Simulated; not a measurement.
Straining V₂H

These are results of DFT r2SCAN, scalar-relativistic, plane waves, PAW, not measurements. (500 eV cutoff, 8×12×8 k-mesh, Gaussian smearing of 0.10 eV, no spin polarisation)

The relaxed crystal:

```
V H
1.0
     4.42281    0.00000    0.00000
     0.00000    2.93206    0.00000
    -0.55594    0.00000    4.39241
V H
4 2
Direct
  0.76989 0.00000 0.73298
  0.23011 0.00000 0.26702
  0.26989 0.50000 0.73298
  0.73011 0.50000 0.26702
  0.50000 0.00000 0.00000
  0.00000 0.50000 0.00000
```

Deformation: uniaxial strain along c, with the lengths of a and b and the atoms relaxed and the angles held, all within the symmetry that the strain leaves. Energies are extrapolated to zero smearing. On this cell's mesh the reference holds a stress of up to 0.12 GPa.

| strain (%) | ΔE (meV/atom) | a (Å) | b (Å) | c (Å) |
| --- | --- | --- | --- | --- |
| -4.0 | 9.1 | 4.510 | 2.960 | 4.250 |
| -2.0 | 1.9 | 4.464 | 2.948 | 4.339 |
| +0.0 | 0.0 | 4.423 | 2.932 | 4.427 |
| +2.0 | 2.1 | 4.387 | 2.914 | 4.516 |
| +4.0 | 7.9 | 4.348 | 2.900 | 4.605 |

(1) What stiffness (1/V) d²E/dε² at zero strain does a cubic fit over all points give?

(2) How does the free axis a answer a small strain?

Results:

(1) A cubic fit gives (1/V) d²E/dε² = 181 GPa at zero strain (Young's modulus along this axis, angles held).

(2) Between the innermost points its strain is -0.44 times the applied one.

Cost: 5 runs of about 22 core-minutes in all, on Arm Neoverse V2 (shared hosts).